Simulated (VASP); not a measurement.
# SrPd3O4 (Pm-3n) in VASP: electric field gradients with PBE

Aim: the electric field gradients of SrPd3O4 with PBE.

Everything below comes from runs of VASP 6.6.1. Logs are shortened: lines on timing, memory, paths and dates and some standing lists are left out, and cuts for length are marked.

**Experimental background.**

From “Electron-phonon coupling in APd3O4: A = Ca, Sr, and Sr0.85Li0.15”, 2020, arxiv:2010.08813, for a ceramic of SrPd3O4: band gap 0.22 eV (from transport).

The results are compared with them further down.

### 1 The crystal as given

Symmetry: Pm-3n, No. 223, cubic system. The conventional cell has a = 5.826 Å, b = 5.826 Å, c = 5.826 Å, α = 90.00°, β = 90.00°, γ = 90.00°. Sr (site symmetry m-3) has 8 O at 2.52 Å as nearest neighbours. Pd (site symmetry -4m2) has 4 O at 2.06 Å as nearest neighbours. O (site symmetry 32) is surrounded by 3 Pd at 2.06 Å.

### 2 Electric field gradients, PBE

Contents of INCAR:

```
  PREC = Accurate
  ENCUT = 520
  EDIFF = 1E-8
  ISMEAR = -1
  SIGMA = 0.02
  LREAL = Auto
  LASPH = True
  NELM = 80
  ALGO = Fast
  ISIF = 2
  LWAVE = False
  LCHARG = False
  GGA = PE
  LEFG = True
  NBANDS = 78
```

Contents of KPOINTS:

```
Automatic mesh
0
Gamma
  4 4 4
```

Contents of POSCAR:

```
SrPd3O4
1.0
    5.8260000000      0.0000000000      0.0000000000
    0.0000000000      5.8260000000      0.0000000000
    0.0000000000      0.0000000000      5.8260000000
Sr Pd O
2 6 8
Direct
    0.0000000000      0.0000000000      0.0000000000
    0.5000000000      0.5000000000      0.5000000000
    0.2500000000      0.0000000000      0.5000000000
    0.5000000000      0.7500000000      0.0000000000
    0.7500000000      0.0000000000      0.5000000000
    0.5000000000      0.2500000000      0.0000000000
    0.0000000000      0.5000000000      0.7500000000
    0.0000000000      0.5000000000      0.2500000000
    0.2500000000      0.2500000000      0.2500000000
    0.2500000000      0.7500000000      0.7500000000
    0.7500000000      0.7500000000      0.2500000000
    0.7500000000      0.2500000000      0.7500000000
    0.7500000000      0.7500000000      0.7500000000
    0.7500000000      0.2500000000      0.2500000000
    0.2500000000      0.2500000000      0.7500000000
    0.2500000000      0.7500000000      0.2500000000
```

Potentials or basis: VASP PAW PBE potentials, release 64 (Sr_sv, Pd, O).

Launch:

```bash
cat potpaw_PBE.64/Sr_sv/POTCAR potpaw_PBE.64/Pd/POTCAR potpaw_PBE.64/O/POTCAR > POTCAR
mpirun -np 1 vasp_std > vasp.out
```

OUTCAR:

```text
PREC = Accurate
   ENCUT = 520
   EDIFF = 1E-8
   ISMEAR = -1
   LREAL = Auto
   LASPH = True
   NELM = 80
   ISIF = 2
   GGA = PE

 ion  position               nearest neighbor table
   1  0.000  0.000  0.000-   9 2.52  10 2.52  11 2.52  12 2.52  13 2.52  14 2.52  15 2.52  16 2.52
                             5 3.26   6 3.26   7 3.26   8 3.26   3 3.26   4 3.26   3 3.26   5 3.26
   2  0.500  0.500  0.500-   9 2.52  10 2.52  11 2.52  12 2.52  13 2.52  14 2.52  15 2.52  16 2.52
                             5 3.26   6 3.26   7 3.26   8 3.26   3 3.26   4 3.26   4 3.26   6 3.26
   3  0.250  0.000  0.500-   9 2.06  10 2.06  15 2.06  16 2.06   5 2.91   5 2.91   1 3.26   1 3.26
                             2 3.26   2 3.26
   4  0.500  0.750  0.000-  10 2.06  11 2.06  13 2.06  16 2.06   6 2.91   6 2.91   1 3.26   2 3.26
                             2 3.26   1 3.26
   5  0.750  0.000  0.500-  11 2.06  12 2.06  13 2.06  14 2.06   3 2.91   3 2.91   1 3.26   1 3.26
                             2 3.26   2 3.26
   6  0.500  0.250  0.000-   9 2.06  12 2.06  14 2.06  15 2.06   4 2.91   4 2.91   1 3.26   2 3.26
                             2 3.26   1 3.26
   7  0.000  0.500  0.750-  10 2.06  12 2.06  13 2.06  15 2.06   8 2.91   8 2.91   1 3.26   2 3.26
                             1 3.26   2 3.26
   8  0.000  0.500  0.250-   9 2.06  11 2.06  14 2.06  16 2.06   7 2.91   7 2.91   1 3.26   2 3.26
                             1 3.26   2 3.26
   9  0.250  0.250  0.250-   3 2.06   6 2.06   8 2.06   2 2.52   1 2.52
  10  0.250  0.750  0.750-   3 2.06   4 2.06   7 2.06   2 2.52   1 2.52
  11  0.750  0.750  0.250-   4 2.06   5 2.06   8 2.06   2 2.52   1 2.52
  12  0.750  0.250  0.750-   5 2.06   6 2.06   7 2.06   2 2.52   1 2.52
  13  0.750  0.750  0.750-   4 2.06   5 2.06   7 2.06   2 2.52   1 2.52
  14  0.750  0.250  0.250-   5 2.06   6 2.06   8 2.06   2 2.52   1 2.52
  15  0.250  0.250  0.750-   3 2.06   6 2.06   7 2.06   2 2.52   1 2.52
  16  0.250  0.750  0.250-   3 2.06   4 2.06   8 2.06   2 2.52   1 2.52

  LATTYP: Found a simple cubic cell.
 ALAT       =     5.8260000000

  Lattice vectors:

 A1 = (   5.8260000000,   0.0000000000,   0.0000000000)
 A2 = (   0.0000000000,   5.8260000000,   0.0000000000)
 A3 = (   0.0000000000,   0.0000000000,   5.8260000000)

Analysis of symmetry for initial positions (statically):
=====================================================================
 Subroutine PRICEL returns:
 Original cell was already a primitive cell.

 Routine SETGRP: Setting up the symmetry group for a
 simple cubic supercell.

 Subroutine GETGRP returns: Found 48 space group operations
 (whereof 24 operations were pure point group operations)
 out of a pool of 48 trial point group operations.
[... 984 lines left out ...]
  Total        8.0424966      8.0424966      8.0424966      0.0000000      0.0000000     -0.0000000
  in kB       65.1613431     65.1613431     65.1613431      0.0000000      0.0000000     -0.0000000
  external PRESSURE =      65.1613431 kB  Pullay stress =       0.0000000 kB

 VOLUME and BASIS-vectors are now :
 -----------------------------------------------------------------------------
  energy-cutoff  :      520.00
  volume of cell :      197.75
      direct lattice vectors                 reciprocal lattice vectors
     5.826000000  0.000000000  0.000000000     0.171644353  0.000000000  0.000000000
     0.000000000  5.826000000  0.000000000     0.000000000  0.171644353  0.000000000
     0.000000000  0.000000000  5.826000000     0.000000000  0.000000000  0.171644353

 POSITION                                       TOTAL-FORCE (eV/Angst)
 -----------------------------------------------------------------------------------
      0.00000      0.00000      0.00000         0.000000      0.000000     -0.000000
      2.91300      2.91300      2.91300         0.000000      0.000000     -0.000000
      1.45650      0.00000      2.91300        -0.000000     -0.000000      0.000000
      2.91300      4.36950      0.00000        -0.000000     -0.000000      0.000000
      4.36950      0.00000      2.91300         0.000000     -0.000000     -0.000000
      2.91300      1.45650      0.00000         0.000000      0.000000      0.000000
[... 8 lines left out ...]
      1.45650      1.45650      4.36950        -0.000000      0.000000     -0.000000
      1.45650      4.36950      1.45650         0.000000     -0.000000     -0.000000
 -----------------------------------------------------------------------------------
    total drift:                                0.000000     -0.000000      0.000000

  FREE ENERGIE OF THE ION-ELECTRON SYSTEM (eV)
  ---------------------------------------------------
  free  energy   TOTEN  =       -92.4797647319 eV

  energy  without entropy=      -92.4745501195  energy(sigma->0) =      -92.47715743

 Electric field gradients (V/A^2)
---------------------------------------------------------------------
 ion       V_xx      V_yy      V_zz      V_xy      V_xz      V_yz
---------------------------------------------------------------------
   1       0.000     0.000     0.000     0.000     0.000     0.000
   2       0.000     0.000     0.000    -0.000    -0.000    -0.000
   3     -49.210    24.605    24.605    -0.000     0.000     0.000
   4      24.605   -49.210    24.605     0.000    -0.000    -0.000
   5     -49.210    24.605    24.605     0.000     0.000     0.000
   6      24.605   -49.210    24.605     0.000    -0.000     0.000
[... 8 lines left out ...]
  15      -0.000    -0.000    -0.000   -72.212    72.212    72.212
  16      -0.000     0.000    -0.000    72.212   -72.212    72.212
---------------------------------------------------------------------

 Electric field gradients after diagonalization (V/A^2)
 (convention: |V_zz| > |V_xx| > |V_yy|)
----------------------------------------------------------------------
 ion       V_xx      V_yy      V_zz     asymmetry (V_yy - V_xx)/ V_zz
----------------------------------------------------------------------
   1       0.000     0.000     0.000      -0.047
   2       0.000     0.000     0.000      -0.460
   3      24.605    24.605   -49.210       0.000
   4      24.605    24.605   -49.210       0.000
   5      24.605    24.605   -49.210       0.000
   6      24.605    24.605   -49.210       0.000
[... 8 lines left out ...]
  15      72.212    72.212  -144.425       0.000
  16      72.212    72.212  -144.425       0.000
----------------------------------------------------------------------

           NMR quadrupolar parameters

 Cq : quadrupolar parameter    Cq=e*Q*V_zz/h
 eta: asymmetry parameters     (V_yy - V_xx)/ V_zz
 Q  : nuclear electric quadrupole moment in mb (millibarn)
----------------------------------------------------------------------
 ion       Cq(MHz)       eta       Q (mb)
----------------------------------------------------------------------
   1       0.000      -0.047       1.000
   2       0.000      -0.460       1.000
   3      -0.119       0.000       1.000
   4      -0.119       0.000       1.000
   5      -0.119       0.000       1.000
   6      -0.119       0.000       1.000
[... 8 lines left out ...]
  15      -0.349       0.000       1.000
  16      -0.349       0.000       1.000
----------------------------------------------------------------------
```

stdout:

```text
POSCAR found type information on POSCAR SrPdO
[... 55 lines left out ...]
 num prob  num prob  num prob  num prob  num prob  num prob  num prob  num prob  num prob  num prob  num prob  num prob  num prob  num prob  num prob  num prob  num prob  num prob  num prob  num prob  num prob  num prob  num prob  num prob  num prob  num prob  num prob  num prob  num prob  num prob  num prob  num prob  num prob  num prob  num prob  num prob  num prob  num prob  num prob  num prob  num prob  num prob  num prob  num prob  num prob  num prob  num prob  num prob  num prob  num prob  num prob  num prob  num prob  num prob  num prob  num prob  num prob  num prob  num prob  num prob  num prob  num prob  num prob  num prob  num prob  num prob  num prob  num prob  num prob  num prob  num prob  num prob  num prob  num prob  num prob  num prob  num prob  num prob  num prob  num prob  num prob  num prob  num prob  num prob  num prob  num prob  num prob
```

Wall time 8.7 min (1 thread of Intel Xeon Platinum 8488C (Sapphire Rapids), shared host); peak memory 0.39 GiB.

What came out:

| Property | Result |
| --- | --- |
| Free energy | -92.4798 eV |
| Pressure | 6.5 GPa |
| Band gap on the k mesh | none (metal or under the smearing width) |

Levels at points of the mesh, in eV from the Fermi level:
| k point | band 62 | band 63 | band 64 | band 65 | band 66 | band 67 |
| --- | --- | --- | --- | --- | --- | --- |
| (0.00, 0.00, 0.00) | -0.66 | 0.07 | 0.07 | 0.07 | 1.68 | 1.68 |
| (0.50, 0.00, 0.00) | -0.84 | -0.13 | -0.13 | 0.39 | 0.39 | 1.53 |
| (0.50, 0.50, 0.00) | -0.85 | -0.67 | -0.64 | 0.19 | 0.74 | 1.20 |
| (0.50, 0.50, 0.50) | -1.38 | -1.27 | -1.27 | 0.89 | 0.89 | 0.89 |

Electric field gradients, principal values (V/Å²):
| atom | Vxx | Vyy | Vzz |
| --- | --- | --- | --- |
| 1 Sr | 0.000 | 0.000 | 0.000 |
| 2 Sr | 0.000 | 0.000 | 0.000 |
| 3 Pd | 24.605 | 24.605 | -49.210 |
| 4 Pd | 24.605 | 24.605 | -49.210 |
| 5 Pd | 24.605 | 24.605 | -49.210 |
| 6 Pd | 24.605 | 24.605 | -49.210 |
| 7 Pd | 24.605 | 24.605 | -49.210 |
| 8 Pd | 24.605 | 24.605 | -49.210 |
| 9 O | 72.212 | 72.212 | -144.425 |
| 10 O | 72.212 | 72.212 | -144.425 |
| 11 O | 72.212 | 72.212 | -144.425 |
| 12 O | 72.212 | 72.212 | -144.425 |
| 13 O | 72.212 | 72.212 | -144.425 |
| 14 O | 72.212 | 72.212 | -144.425 |
| 15 O | 72.212 | 72.212 | -144.425 |
| 16 O | 72.212 | 72.212 | -144.425 |

### 3 Against experiment

Step 2. Measured gap of SrPd3O4: 0.22 eV (from transport; ceramic; quoted in “Electron-phonon coupling in APd3O4: A = Ca, Sr, and Sr0.85Li0.15”, 2020, arxiv:2010.08813). This calculation gives 0.00 eV (-0.22 eV). Spin-orbit coupling on Pd, Sr is left out. The value is that of PBE on a finite k mesh, which can miss the band edges, without temperature or zero-point motion. Semilocal functionals fall short of measured gaps as a rule.
